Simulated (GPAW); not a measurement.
Write an ASE script for GPAW 26.7.0 that does the following.

- Task: single point
- Functional: PBE
- Potentials or basis: GPAW PAW data sets (gpaw-data 1.2.1)
- Cutoff: 600 eV
- Basis: pw
- k mesh: 8 × 8 × 5
- Occupations: fermi-dirac, width 0.05 eV
- Spin: no spin polarisation
- Maxiter: 150

Crystal: SnPt.

```xyz
4
Lattice="4.1014 0.0000 0.0000 -2.0507 3.5519 0.0000 0.0000 0.0000 5.4405" Properties=species:S:1:pos:R:3 pbc="T T T"
Pt    0.0000    0.0000    2.7203
Pt    0.0000    0.0000    0.0000
Sn    2.0507    1.1840    4.0804
Sn    0.0000    2.3679    1.3601
```

These files were run (other wordings do the same):

run.py

```python
from ase import Atoms
from ase.dft.bandgap import bandgap
from ase.io import write
from ase.units import Bohr, GPa
from gpaw import GPAW, PW
from gpaw.elf import elf_from_dft_calculation

atoms = Atoms(['Pt', 'Pt', 'Sn', 'Sn'],
              cell=[[4.1014, 0.0, 0.0],
                    [-2.0507, 3.5519165911, 0.0],
                    [0.0, 0.0, 5.4405]],
              scaled_positions=[[0.0, 0.0, 0.5],
                                [0.0, 0.0, 0.0],
                                [0.6666666667, 0.3333333333, 0.75],
                                [0.3333333333, 0.6666666667, 0.25]],
              pbc=True)

calc = GPAW(mode=PW(600),
            xc='PBE',
            kpts={'size': (8, 8, 5), 'gamma': True},
            occupations={'name': 'fermi-dirac', 'width': 0.05},
            nbands=49,
            convergence={'density': 1e-05, 'energy': 1e-05},
            maxiter=150,
            txt='gpaw.txt')
atoms.calc = calc
energy = atoms.get_potential_energy()
forces = atoms.get_forces()
stress = atoms.get_stress()
calc.write('gs.gpw')
write('result.traj', atoms)
print(f'Energy: {energy:.6f} eV')
print('Forces (eV/A):')
print(forces.round(4))
print('Stress (GPa):', (stress / GPa).round(3))
print('Fermi level:', round(calc.get_fermi_level(), 4), 'eV')
print(f'Gap: {bandgap(calc)[0]:.4f} eV, direct: {bandgap(calc, direct=True)[0]:.4f} eV')

# fields on the real-space grid
write('density.cube', atoms, data=calc.get_pseudo_density() * Bohr**3)
write('potential.cube', atoms, data=calc.get_electrostatic_potential())
write('elf.cube', atoms, data=elf_from_dft_calculation(calc).data)
```

Potentials or basis: GPAW PAW data sets (gpaw-data 1.2.1), pw.

The run is started by

```bash
$ OMP_NUM_THREADS=1 python run.py
```

It gave:

- Pressure: 7.1 GPa
- Band gap on the k mesh: none (metal or under the smearing width)

Wall time 71 s on 1 thread of Intel(R) Xeon(R) Platinum 8488C (Sapphire Rapids), with other jobs on the host, peak memory 0.27 GiB.
